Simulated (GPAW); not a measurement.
The system is GaAs.

```xyz
4
Lattice="3.9936 0.0000 0.0000 -1.9968 3.4586 0.0000 0.0000 0.0000 6.5861" Properties=species:S:1:pos:R:3 pbc="T T T"
As    1.9968    1.1529    5.7564
As    0.0000    2.3057    2.4633
Ga    1.9968    1.1529    3.2929
Ga    0.0000    2.3057    6.5860
```

Measurements of this composition are mostly on another form, of space group No. 216.

Base run:

| Quantity | Value |
| --- | --- |
| Program | GPAW 26.7.0 |
| Functional | PBEsol |
| Potentials or basis | PAW data sets generated in the run's folder for this functional |
| Cutoff | 600 eV |
| Basis | pw |
| k mesh | 8 × 8 × 4 |
| Occupations | fermi-dirac, width 0.05 eV |
| Spin | spin-orbit coupling, no magnetisation |

Its results: band gap on the k mesh 0.35 eV, direct; pressure 0.7 GPa; largest force 0.014 eV/Å.

The run is repeated on the same cell with these changes: spin from spin-orbit coupling, no magnetisation to no spin polarisation. What comes out?

Band gap on the k mesh 0.47 eV, direct; pressure 0.7 GPa; largest force 0.014 eV/Å.

Spin-orbit coupling splits the band edges, which narrows the gap.

Caveats: spin-orbit coupling was added after a scalar SCF, so levels and gaps hold it while energy, forces, pressure and moments don't (some runs); this program's spin-orbit splittings come out too wide for heavy elements (some runs).

Of two timed runs behind this (PBEsol band structure; inputs of 4 atoms), the shorter needed 88 s of wall time and the longer 89 s, on one thread of Arm Neoverse V2. The hosts were shared with other jobs.
